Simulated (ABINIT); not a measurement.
Input of an ABINIT 10.8.3 (patched build) run:

Contents of run.abi:

```
# Pseudopotentials
pp_dirpath "./"
pseudos "Ba.LDA_PW-JTH.xml, Pd.LDA_PW-JTH.xml, As.LDA_PW-JTH.xml"

# Structure
acell 8.269710694 8.269710694 10.9329650272
rprim
     1.0000000000     0.0000000000     0.0000000000
     0.0000000000     1.0000000000     0.0000000000
     0.0000000000     0.0000000000     1.0000000000
ntypat 3
znucl 56 46 33
natom 5
typat 1 2 2 3 3
xred
     0.0000000000     0.0000000000     0.0000000000
     0.0000000000     0.5000000000     0.5000000000
     0.5000000000     0.0000000000     0.5000000000
     0.5000000000     0.5000000000     0.2752931600
     0.5000000000     0.5000000000     0.7247068400

# Plane-wave basis
ecut 23.0
pawecutdg 45.0

# k points
kptopt 1
ngkpt 4 4 3
nshiftk 1
shiftk 0.0 0.0 0.0

# Exchange and correlation
ixc 7

# Bands and occupations
nband 46
occopt 3
tsmear 0.05 eV

# SCF cycle
nstep 100
tolvrs 1.0e-9

# Output
iomode 3
prtwf 0
prtden 0
prteig 0
prtebands 0
enunit 2
```

Potentials or basis: JTH PAW LDA v2.0.

Run with:

```bash
$ abinit run.abi > log 2>&1
```

(1) What does it give for the largest force?

(2) What does it give for the band gap on the k mesh?

(3) Predict the pressure.

## Answers

(1) 0.378 eV/Å.

(2) none (metal or under the smearing width).

(3) -4.2 GPa.

Caveat: the k mesh is coarse (spacing up to 0.36 Å⁻¹), so the values aren't converged; this set's barium file shifts pressures by 1.5 GPa and gaps by 0.1 eV against other sets.

Timing: the LDA single point behind this (5 atoms in its input) took 3.5 min of wall time on one thread of Arm Neoverse V1. The host was shared with other jobs, which can slow a run.
